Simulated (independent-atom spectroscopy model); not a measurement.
**SiSe₂: microprobe k-ratios**

Material: SiSe₂, density 3.645 g/cm³ (from a cell in the Crystallography Open Database). k-ratios are calculated against notional pure-element standards by Monte Carlo with 8000 tracks; absorption is included, secondary fluorescence is not, and H to Be give no line.

Beam 20 keV at normal incidence, take-off angle 52.5°.

| line | mass share (%) | k-ratio | k / mass fraction | escaping fraction | mean depth (nm) |
| --- | --- | --- | --- | --- | --- |
| Si Kα | 15.1 | 0.0700 | 0.46 | 0.35 | 810 |
| Se Lα | 84.9 | 0.836 | 0.98 | 0.70 | 820 |

Run: 0.74 s of CPU time on 1 thread of Intel(R) Xeon(R) Processor @ 2.60GHz (shared host), peak memory 0.87 GiB. The time includes the standards where they had not yet been cached.
